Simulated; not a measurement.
Sensitivity of the gradients in CaB₂H₁₂O₁₀ to the input

This input was run with an electronic-structure code:

```yaml
crystal:
  lattice:
    - [8.012, 0.0, 0.0]
    - [0.0, 6.649, 0.0]
    - [-1.9652855177, 0.0, 7.7610365824]
  atoms:
    - { symbol: Ca, position: [0.0, 0.0295654599, 0.25] }
    - { symbol: Ca, position: [0.0, 0.9704345401, 0.75] }
    - { symbol: B, position: [0.1837749358, 0.7253021184, 0.0673548984] }
    - { symbol: B, position: [0.8162250642, 0.7253021184, 0.4326451016] }
    - { symbol: B, position: [0.8162250642, 0.2746978816, 0.9326451016] }
    - { symbol: B, position: [0.1837749358, 0.2746978816, 0.5673548984] }
    - { symbol: H, position: [0.6640899807, 0.1677989645, 0.6965627891] }
    - { symbol: H, position: [0.3359100193, 0.1677989645, 0.8034372109] }
    - { symbol: H, position: [0.3359100193, 0.8322010355, 0.3034372109] }
    - { symbol: H, position: [0.6640899807, 0.8322010355, 0.1965627891] }
    - { symbol: H, position: [0.6470010533, 0.768453359, 0.5851532221] }
    - { symbol: H, position: [0.3529989467, 0.768453359, 0.9148467779] }
    - { symbol: H, position: [0.3529989467, 0.231546641, 0.4148467779] }
    - { symbol: H, position: [0.6470010533, 0.231546641, 0.0851532221] }
    - { symbol: H, position: [0.9191266337, 0.6602489182, 0.9873581395] }
    - { symbol: H, position: [0.0808733663, 0.6602489182, 0.5126418605] }
    - { symbol: H, position: [0.0808733663, 0.3397510818, 0.0126418605] }
    - { symbol: H, position: [0.9191266337, 0.3397510818, 0.4873581395] }
    - { symbol: H, position: [0.6351700496, 0.6724266167, 0.9256252656] }
    - { symbol: H, position: [0.3648299504, 0.6724266167, 0.5743747344] }
    - { symbol: H, position: [0.3648299504, 0.3275733833, 0.0743747344] }
    - { symbol: H, position: [0.6351700496, 0.3275733833, 0.4256252656] }
    - { symbol: H, position: [0.6231766265, 0.9070356, 0.9036005854] }
    - { symbol: H, position: [0.3768233735, 0.9070356, 0.5963994146] }
    - { symbol: H, position: [0.3768233735, 0.0929644, 0.0963994146] }
    - { symbol: H, position: [0.6231766265, 0.0929644, 0.4036005854] }
    - { symbol: H, position: [0.7850097289, 0.5203636236, 0.7580293085] }
    - { symbol: H, position: [0.2149902711, 0.5203636236, 0.7419706915] }
    - { symbol: H, position: [0.2149902711, 0.4796363764, 0.2419706915] }
    - { symbol: H, position: [0.7850097289, 0.4796363764, 0.2580293085] }
    - { symbol: O, position: [0.2245755259, 0.516724891, 0.1259685678] }
    - { symbol: O, position: [0.7754244741, 0.516724891, 0.3740314322] }
    - { symbol: O, position: [0.7754244741, 0.483275109, 0.8740314322] }
    - { symbol: O, position: [0.2245755259, 0.483275109, 0.6259685678] }
    - { symbol: O, position: [0.9955555224, 0.7753847997, 0.0330976625] }
    - { symbol: O, position: [0.0044444776, 0.7753847997, 0.4669023375] }
    - { symbol: O, position: [0.0044444776, 0.2246152003, 0.9669023375] }
    - { symbol: O, position: [0.9955555224, 0.2246152003, 0.5330976625] }
    - { symbol: O, position: [0.2273752634, 0.7480706202, 0.899449846] }
    - { symbol: O, position: [0.7726247366, 0.7480706202, 0.600550154] }
    - { symbol: O, position: [0.7726247366, 0.2519293798, 0.100550154] }
    - { symbol: O, position: [0.2273752634, 0.2519293798, 0.399449846] }
    - { symbol: O, position: [0.2689401085, 0.8819903628, 0.1907685717] }
    - { symbol: O, position: [0.7310598915, 0.8819903628, 0.3092314283] }
    - { symbol: O, position: [0.7310598915, 0.1180096372, 0.8092314283] }
    - { symbol: O, position: [0.2689401085, 0.1180096372, 0.6907685717] }
    - { symbol: O, position: [0.4205517156, 0.2068296725, 0.039465062] }
    - { symbol: O, position: [0.5794482844, 0.2068296725, 0.460534938] }
    - { symbol: O, position: [0.5794482844, 0.7931703275, 0.960534938] }
    - { symbol: O, position: [0.4205517156, 0.7931703275, 0.539465062] }
kpoints:
  mp_grid: { grid: [2, 2, 2], shift: [0.5, 0.5, 0.5] }
scf:
  occupations: { method: fermi_dirac, width: 0.02 }
hamiltonian:
  xc: pbe
  pseudopotentials: { kind: paw }
output:
  forces: true
  stress: true
  populations: true
  efg:
    quadrupole_moments_barn: { Ca: -0.0408, B: 0.04059, H: 0.00285783, O: -0.02558 }
    contact_densities: true
```

```sh
dft run input.yaml --threads 1 --pin off --max-ram 3072MiB --backend cpu --events-out ev --progress --plain --runs-dir out
```

It converged. Of its output the block on the nuclei alone is shown, without the SCF iterations, energies, forces and stress (one atom of each set):

```
--- PAW observables at the nuclei: V_zz in 10²¹ V/m², potentials from the cell's mean, atoms counted from 1 ---
  atom   1  Ca V_zz =    -0.510599   η = 0.4219   by run symmetry: allowed   C_q = +0.5037 MHz
            electrostatic potential = -2210.106742 V   contact ρ = 41252.678505 e/Å³
  atom   3  B  V_zz =    -0.185937   η = 0.8952   by run symmetry: allowed   C_q = -0.1825 MHz
            electrostatic potential = -317.739902 V   contact ρ = 485.565923 e/Å³
  atom   7  H  V_zz =    +3.388370   η = 0.0862   by run symmetry: allowed   C_q = +0.2341 MHz
            electrostatic potential = -35.069895 V   contact ρ = 2.863755 e/Å³
  atom  11  H  V_zz =    +3.115455   η = 0.0770   by run symmetry: allowed   C_q = +0.2153 MHz
            electrostatic potential = -35.154296 V   contact ρ = 2.828900 e/Å³
  atom  15  H  V_zz =    +3.100428   η = 0.0770   by run symmetry: allowed   C_q = +0.2142 MHz
            electrostatic potential = -35.011687 V   contact ρ = 2.832924 e/Å³
  atom  19  H  V_zz =    +3.190640   η = 0.1243   by run symmetry: allowed   C_q = +0.2205 MHz
            electrostatic potential = -34.912819 V   contact ρ = 2.851626 e/Å³
  atom  23  H  V_zz =    +3.252604   η = 0.1091   by run symmetry: allowed   C_q = +0.2248 MHz
            electrostatic potential = -34.911237 V   contact ρ = 2.854712 e/Å³
  atom  27  H  V_zz =    +3.643704   η = 0.0583   by run symmetry: allowed   C_q = +0.2518 MHz
            electrostatic potential = -34.914453 V   contact ρ = 2.922643 e/Å³
  atom  31  O  V_zz =   +11.486439   η = 0.8045   by run symmetry: allowed   C_q = -7.1046 MHz
            electrostatic potential = -616.871922 V   contact ρ = 2154.701666 e/Å³
  atom  35  O  V_zz =   +10.320681   η = 0.7682   by run symmetry: allowed   C_q = -6.3836 MHz
            electrostatic potential = -617.077135 V   contact ρ = 2154.469140 e/Å³
  atom  39  O  V_zz =   +10.346802   η = 0.8265   by run symmetry: allowed   C_q = -6.3997 MHz
            electrostatic potential = -617.160932 V   contact ρ = 2154.484831 e/Å³
  atom  43  O  V_zz =   +11.235026   η = 0.7413   by run symmetry: allowed   C_q = -6.9491 MHz
            electrostatic potential = -617.087419 V   contact ρ = 2154.467661 e/Å³
  atom  47  O  V_zz =   -12.514831   η = 0.8433   by run symmetry: allowed   C_q = +7.7407 MHz
            electrostatic potential = -616.571008 V   contact ρ = 2154.884811 e/Å³
```

Q: Can these gradients be trusted, and how do they compare with a run on standard settings?

A: They agree with the standard run. Against the standard input the change is `kpoints.mp_grid.grid`: [3, 4, 3] → [2, 2, 2]; `kpoints.mp_grid.shift`: not typed → [0.5, 0.5, 0.5]. A site carries the number of its first atom; V_zz in 10²¹ V/m².

```csv
site,V_zz standard,η standard,V_zz here,η here
Ca,-0.51,0.42,-0.51,0.42
B,-0.19,0.90,-0.19,0.90
H11,3.12,0.08,3.12,0.08
H15,3.10,0.08,3.10,0.08
H19,3.19,0.12,3.19,0.12
H23,3.25,0.11,3.25,0.11
H27,3.64,0.06,3.64,0.06
O31,11.49,0.80,11.49,0.80
O35,10.32,0.77,10.32,0.77
O39,10.35,0.83,10.35,0.83
O43,11.24,0.74,11.24,0.74
O47,-12.52,0.84,-12.51,0.84
```

No V_zz moves by more than 0.01. The table leaves out 1 of the 13 sites, with |V_zz| up to 3.39; their tensors move by 0.01 at most along any direction. The statements above cover all sites. In the changed run the k-mesh is coarser than the standard one, yet the gradients stay close to the reference.

On the reference run: The lattice is static: at room temperature water may turn and average the couplings of its hydrogen. The entry's hydrogen positions were far off; the other atoms hardly move on relaxation.

Cost: of two timed runs behind this (inputs of 50 atoms), the shorter needed 20 s of wall time and the longer 7.7 min, on one thread of Arm Neoverse V1. The hosts were shared, so the times are rough. The program was a development build.
